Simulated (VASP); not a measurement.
# KNbO3 (Cm) in VASP: single point with PBEsol

Aim: the single point of KNbO3 with PBEsol.

All numbers are computed with VASP 6.6.1; they aren't measurements. Logs are shortened: lines on timing, memory, paths and dates and some standing lists are left out, and cuts for length are marked.

### Step 1. The cell of the first run

It takes space group Cm (No. 8, monoclinic). Conventional cell: a = 5.651 Å, b = 5.651 Å, c = 4.063 Å, α = 90.00°, β = 90.00°, γ = 90.00°. Around K (site symmetry m) lie 12 O at 2.79 to 2.91 Å. Nb (site symmetry m) has 5 O at 1.85 to 2.00 Å as nearest neighbours. O (site symmetry m) is surrounded by 1 Nb at 1.85 Å. O (site symmetry 1) has 2 Nb at 2.00 Å as nearest neighbours.

### Step 2. Single point, PBEsol (all K atoms moved +0.050 Å, as atom 1 along Cartesian [1 1 1])

Input file INCAR:

```
SYSTEM = KNbO3
ALGO = Fast
EDIFF = 1E-6
ENCUT = 520
GGA = PS
ISIF = 2
ISMEAR = 0
LASPH = .TRUE.
LCHARG = .FALSE.
LREAL = .FALSE.
LWAVE = .FALSE.
NBANDS = 28
NELM = 100
PREC = Accurate
SIGMA = 0.05
```

Input file KPOINTS:

```
k-points
0
G
  8 8 8
  0 0 0
```

Input file POSCAR:

```
KNbO3
1.0
    3.9960000000      0.0000000000      0.0000000000
    0.0000000000      3.9960000000      0.0000000000
    0.0000000000      0.0000000000      4.0630000000
K Nb O
1 1 3
Direct
    0.0072241025      0.0072241025      0.0251049750
    0.5000000000      0.5000000000      0.5000000000
    0.5000000000      0.5000000000      0.0440000000
    0.5000000000      0.0000000000      0.5400000000
    0.0000000000      0.5000000000      0.5400000000
```

Potentials or basis: VASP PAW PBE potentials, release 64 (K_sv, Nb_sv, O).

Command:

```sh
cat potpaw_PBE.64/K_sv/POTCAR potpaw_PBE.64/Nb_sv/POTCAR potpaw_PBE.64/O/POTCAR > POTCAR
mpirun -np 1 vasp_std > vasp.out
```

OUTCAR:

```text
SYSTEM = KNbO3
   EDIFF = 1E-6
   ENCUT = 520
   GGA = PS
   ISIF = 2
   ISMEAR = 0
   LASPH = .TRUE.
   LREAL = .FALSE.
   NELM = 100
   PREC = Accurate

 ion  position               nearest neighbor table
   1  0.007  0.007  0.025-   3 2.79   4 2.79   5 2.79   3 2.83   3 2.83   5 2.83   4 2.83   3 2.87
                             4 2.87   5 2.87   2 3.39   2 3.42   2 3.42
   2  0.500  0.500  0.500-   3 1.85   4 2.00   5 2.00   4 2.00   5 2.00   3 2.21   1 3.39   1 3.42
                             1 3.42
   3  0.500  0.500  0.044-   2 1.85   2 2.21   1 2.79   1 2.83   1 2.83   1 2.87
   4  0.500  0.000  0.540-   2 2.00   2 2.00   1 2.79   1 2.83   1 2.87
   5  0.000  0.500  0.540-   2 2.00   2 2.00   1 2.79   1 2.83   1 2.87

  LATTYP: Found a simple tetragonal cell.
 ALAT       =     3.9960000000
 C/A-ratio  =     1.0167667668

  Lattice vectors:

 A1 = (   3.9960000000,   0.0000000000,   0.0000000000)
 A2 = (   0.0000000000,   3.9960000000,   0.0000000000)
 A3 = (   0.0000000000,   0.0000000000,   4.0630000000)

Analysis of symmetry for initial positions (statically):
=====================================================================
 Subroutine PRICEL returns:
 Original cell was already a primitive cell.

 Routine SETGRP: Setting up the symmetry group for a
 simple tetragonal supercell.

 Subroutine GETGRP returns: Found  2 space group operations
 (whereof  2 operations were pure point group operations)
 out of a pool of 16 trial point group operations.

The static configuration has the point symmetry C_1h.

Analysis of symmetry for dynamics (positions and initial velocities):
=====================================================================
 Subroutine PRICEL returns:
 Original cell was already a primitive cell.

 Routine SETGRP: Setting up the symmetry group for a
 simple tetragonal supercell.

 Subroutine GETGRP returns: Found  2 space group operations
 (whereof  2 operations were pure point group operations)
 out of a pool of 16 trial point group operations.

The dynamic configuration has the point symmetry C_1h.

 Subroutine INISYM returns: Found  2 space group operations
 (whereof  2 operations are pure point group operations),
 and found     1 'primitive' translations

----------------------------------------------------------------------------------------

                                     Primitive cell

  volume of cell :      64.8780

  direct lattice vectors                    reciprocal lattice vectors
     3.996000000  0.000000000  0.000000000     0.250250250  0.000000000  0.000000000
     0.000000000  3.996000000  0.000000000     0.000000000  0.250250250  0.000000000
     0.000000000  0.000000000  4.063000000     0.000000000  0.000000000  0.246123554

  length of vectors
     3.996000000  3.996000000  4.063000000     0.250250250  0.250250250  0.246123554

  position of ions in fractional coordinates (direct lattice)
     0.007224102  0.007224102  0.025104975
     0.500000000  0.500000000  0.500000000
     0.500000000  0.500000000  0.044000000
     0.500000000  0.000000000  0.540000000
     0.000000000  0.500000000  0.540000000

  ion indices of the primitive-cell ions
   primitive index   ion index
                 1           1
                 2           2
                 3           3
                 4           4
                 5           5

----------------------------------------------------------------------------------------

 KPOINTS: k-points

Automatic generation of k-mesh.
 Grid dimensions read from file:
 generate k-points for:    8    8    8

 Generating k-lattice:

  Cartesian coordinates                     Fractional coordinates (reciprocal lattice)
     0.031281281  0.000000000  0.000000000     0.125000000  0.000000000  0.000000000
     0.000000000  0.031281281  0.000000000     0.000000000  0.125000000  0.000000000
     0.000000000  0.000000000  0.030765444     0.000000000  0.000000000  0.125000000

  Length of vectors
     0.031281281  0.031281281  0.030765444

  Shift w.r.t. Gamma in fractional coordinates (k-lattice)
     0.000000000  0.000000000  0.000000000

 Subroutine IBZKPT returns following result:
 ===========================================

 Found    150 irreducible k-points:

 Following reciprocal coordinates:
            Coordinates               Weight
  0.000000  0.000000  0.000000      1.000000
  0.125000  0.000000  0.000000      4.000000
  0.250000  0.000000  0.000000      4.000000
  0.375000  0.000000  0.000000      4.000000
  0.500000  0.000000  0.000000      2.000000
  0.125000  0.125000  0.000000      2.000000
[... 16 lines left out ...]
  0.125000  0.000000  0.125000      4.000000
 -0.125000  0.000000  0.125000      4.000000
 [... further k-points ...]
   k-points           NKPTS =    150   k-points in BZ     NKDIM =    150   number of bands    NBANDS=     28
   number of dos      NEDOS =    301   number of ions     NIONS =      5
   total plane-waves  NPLWV =  27000
   dimension x,y,z NGX =    30 NGY =   30 NGZ =   30
   dimension x,y,z NGXF=    60 NGYF=   60 NGZF=   60
   ions per type =               1   1   3
   NGX,Y,Z   is equivalent  to a cutoff of  12.48, 12.48, 12.28 a.u.
   NGXF,Y,Z  is equivalent  to a cutoff of  24.96, 24.96, 24.55 a.u.
 SYSTEM =  KNbO3
   PREC   = accura    normal or accurate (medium, high low for compatibility)
   ISTART =      0    job   : 0-new  1-cont  2-samecut
   ICHARG =      2    charge: 1-file 2-atom 10-const
   ISPIN  =      1    spin polarized calculation?
   LNONCOLLINEAR =      F non collinear calculations
   LSORBIT =      F    spin-orbit coupling
   LASPH  =      T    aspherical Exc in radial PAW
   ENCUT  =  520.0 eV  38.22 Ry    6.18 a.u.   7.43  7.43  7.55*2*pi/ulx,y,z
   NELM   =    100;   NELMIN=  2; NELMDL= -5     # of ELM steps
   EDIFF  = 0.1E-05   stopping-criterion for ELM
   LREAL  =      F    real-space projection
   EDIFFG = 0.1E-04   stopping-criterion for IOM
   NSW    =      0    number of steps for IOM
   IBRION =     -1    ionic relax: 0-MD 1-quasi-New 2-CG
   NFREE  =      0    steps in history (QN), initial steepest desc. (CG)
   ISIF   =      2    stress and relaxation
   ISYM   =      2    0-nonsym 1-usesym 2-fastsym
   POTIM  = 0.5000    time-step for ionic-motion
   TEBEG  =    0.0;   TEEND  =   0.0 temperature during run
   PSTRESS=    0.0 pullay stress
   NELECT =      40.0000    total number of electrons
   NUPDOWN=      -1.0000    fix difference up-down
   EMIN   =  10.00;   EMAX   =-10.00  energy-range for DOS
   EFERMI =   0.00;   METHOD = LEGACY
   ISMEAR =     0;   SIGMA  =   0.05  broadening in eV -4-tet -1-fermi 0-gaus
   EFERMI_NEDOS =   21; number of points for ismear=-14 and -15
   IALGO  =     68    algorithm
   IMIX   =      4    mixing-type and parameters
     AMIX     =   0.40;   BMIX     =  1.00
     AMIX_MAG =   1.60;   BMIX_MAG =  1.00
  volume/ion in A,a.u.               =      12.98        87.56
  Fermi-wavevector in a.u.,A,eV,Ry     =   1.393356  2.633062 26.414925  1.941442
  Thomas-Fermi vector in A             =   2.517010
   LORBIT       =      0    0 simple, 1 ext, 2 COOP (PROOUT), +10 PAW based schemes
   GGA     = PS    functional components
   LHFCALC =     F    Hartree Fock is set to
   AEXX    =    0.0000 exact exchange contribution
   IVDW    =     0    specifies the selected vdW correction
   LEPSILON=     F    determine dielectric tensor
   LRPA    =     F    only Hartree local field effects (RPA)
 non-spin polarized calculation
 RMM-DIIS sequential band-by-band and
 Gauss-broadening in eV      SIGMA  =   0.05
  energy-cutoff  :      520.00
  volume of cell :       64.88
 maximum number of plane-waves:      1771
 NGX is ok and might be reduce to    30
   NGX = 15   NGY = 15   NGZ = 15

 number of electron      39.9999989 magnetization

 Free energy of the ion-electron system (eV)
  ---------------------------------------------------
  ext. energy  EPLUGINS =         0.00000000
  ---------------------------------------------------
  free energy    TOTEN  =       -40.71014011 eV

  energy without entropy =      -40.71014011  energy(sigma->0) =      -40.71014011

 E-fermi :   3.4556     XC(G=0): -10.9850

 val. band max:        3.1667890341   @ k =   0.5000   0.5000   0.5000
 cond. band min:       4.6722569139   @ k =   0.0000   0.0000   0.0000
 fundamental gap:      1.5054678797
 Fermi energy:         3.4555671458

 k-point     1 :       0.0000    0.0000    0.0000
  band No.  band energies     occupation
      1     -51.6173      2.00000
      2     -27.8443      2.00000
      3     -27.7114      2.00000
      4     -27.7113      2.00000
      5     -24.0914      2.00000
      6     -13.9830      2.00000
[... 20 lines left out ...]
     27      10.9036      0.00000
     28      11.0302      0.00000

 k-point     2 :       0.1250    0.0000    0.0000
  band No.  band energies     occupation
      1     -51.6169      2.00000
      2     -27.8436      2.00000
      3     -27.7323      2.00000
      4     -27.7106      2.00000
      5     -24.0872      2.00000
      6     -13.9504      2.00000
[... 20 lines left out ...]
     27      11.1153      0.00000
     28      11.2326      0.00000

 k-point     3 :       0.2500    0.0000    0.0000
  band No.  band energies     occupation
      1     -51.6161      2.00000
      2     -27.8419      2.00000
      3     -27.7822      2.00000
      4     -27.7089      2.00000
      5     -24.0772      2.00000
      6     -13.9294      2.00000
[... 20 lines left out ...]
     27      11.6897      0.00000
     28      11.7845      0.00000

 k-point     4 :       0.3750    0.0000    0.0000
  band No.  band energies     occupation
      1     -51.6152      2.00000
      2     -27.8403      2.00000
      3     -27.8311      2.00000
      4     -27.7072      2.00000
      5     -24.0672      2.00000
      6     -13.9439      2.00000
[... 578 lines left out ...]
     27      11.0957      0.00000
     28      11.2300      0.00000

 k-point    23 :       0.1250    0.0000    0.1250
  band No.  band energies     occupation
      1     -51.6167      2.00000
      2     -27.8609      2.00000
      3     -27.7316      2.00000
      4     -27.7100      2.00000
      5     -24.0838      2.00000
      6     -13.8971      2.00000
[... 20 lines left out ...]
     27      11.2940      0.00000
     28      11.4246      0.00000

 k-point    24 :      -0.1250    0.0000    0.1250
  band No.  band energies     occupation
      1     -51.6167      2.00000
      2     -27.8609      2.00000
      3     -27.7316      2.00000
      4     -27.7100      2.00000
      5     -24.0838      2.00000
      6     -13.8971      2.00000
[... 20 lines left out ...]
     27      11.2942      0.00000
     28      11.4275      0.00000

 [... further k-points ...]

------------------------ aborting loop because EDIFF is reached ----------------------------------------

  FORCE on cell =-STRESS in cart. coord.  units (eV):
  Direction    XX          YY          ZZ          XY          YZ          ZX
  --------------------------------------------------------------------------------------
  -------------------------------------------------------------------------------------
  Total       -1.2344672     -1.2344672     -0.1041147      0.0111412      0.0066245      0.0066245
  in kB      -30.4854312    -30.4854312     -2.5711346      0.2751348      0.1635937      0.1635937
  external PRESSURE =     -21.1806657 kB  Pullay stress =       0.0000000 kB

 VOLUME and BASIS-vectors are now :
 -----------------------------------------------------------------------------
  energy-cutoff  :      520.00
  volume of cell :       64.88
      direct lattice vectors                 reciprocal lattice vectors
     3.996000000  0.000000000  0.000000000     0.250250250  0.000000000  0.000000000
     0.000000000  3.996000000  0.000000000     0.000000000  0.250250250  0.000000000
     0.000000000  0.000000000  4.063000000     0.000000000  0.000000000  0.246123554

 POSITION                                       TOTAL-FORCE (eV/Angst)
 -----------------------------------------------------------------------------------
      0.02887      0.02887      0.10200        -0.102156     -0.102156     -0.133163
      1.99800      1.99800      2.03150         0.058691      0.058691      0.255445
      1.99800      1.99800      0.17877         0.013628      0.013628     -0.065029
      1.99800      0.00000      2.19402         0.009893      0.019944     -0.028626
      0.00000      1.99800      2.19402         0.019944      0.009893     -0.028626
 -----------------------------------------------------------------------------------
    total drift:                                0.000109      0.000109     -0.001426

  FREE ENERGIE OF THE ION-ELECTRON SYSTEM (eV)
  ---------------------------------------------------
  free  energy   TOTEN  =       -40.7101401123 eV

  energy  without entropy=      -40.7101401123  energy(sigma->0) =      -40.71014011
```

It took 8.5 min on 1 thread of Intel Xeon Platinum 8488C (Sapphire Rapids), shared host; peak memory 0.35 GiB.

Results:

| Quantity | Value |
| --- | --- |
| Free energy | -40.7101 eV |
| Pressure | -2.1 GPa |
| Largest force | 0.269 eV/Å |
| Band gap on the k mesh | 1.51 eV, indirect (least direct gap 2.37 eV) |

Forces in eV/Å, atoms in the order of the input:
```
K   -0.102 -0.102 -0.133
Nb   0.059  0.059  0.255
O    0.014  0.014 -0.065
O    0.010  0.020 -0.029
O    0.020  0.010 -0.029
```

Caveat: the PAW data sets were made with another functional, which shifts forces and pressure a little.
